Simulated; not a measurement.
BaTiO3: the effect of functional

BaTiO3:

```xyz
5
Lattice="2.8274 1.6324 2.3184 -2.8274 1.6324 2.3184 0.0000 -3.2648 2.3184" Properties=species:S:1:pos:R:3 pbc="T T T"
Ba    0.0000    0.0000    0.0000
Ti    0.0000    0.0000    3.3698
O     1.3885   -0.8017    2.3988
O    -1.3885   -0.8017    2.3988
O     0.0000    1.6033    2.3988
```

Alike in all runs:

* Program: an electronic-structure code
* Task: band structure
* Potentials or basis: all-electron LAPW, scalar-relativistic
* Cutoff: 408 eV (chosen from the basis error)
* Basis error allowed: 0.002 eV/atom
* k mesh: 7 × 7 × 7
* Occupations: fermi-dirac, width 0.05 eV
* Spin: no spin polarisation

Q: One run gave: gap on the mesh 2.45 eV; pressure -1.2 GPa; largest force 0.14 eV/Å. Which functional did it use?
A. PBE
B. PBEsol
C. LDA
D. r2SCAN

A: B.

| functional | gap on the mesh (eV) | pressure (GPa) | largest force (eV/Å) |
| --- | --- | --- | --- |
| PBE | 2.49 | 5.0 | 0.14 |
| LDA | 2.41 | -5.9 | 0.16 |
| PBEsol | 2.45 | -1.2 | 0.14 |
| r2SCAN | 2.85 | 1.8 | 0.13 |

Caveats: spin-orbit coupling is left out, which moves the levels of the heavy elements.

A k mesh can miss the band edges.

Wall times with 5 atoms in the input: PBE band structure, 38 s; LDA band structure, 40 s; PBEsol band structure, 40 s; r2SCAN band structure, 41 s. They ran on 4 threads of Arm Neoverse V1. This isn't a like-for-like benchmark. The hosts were shared, and the program was a development build.
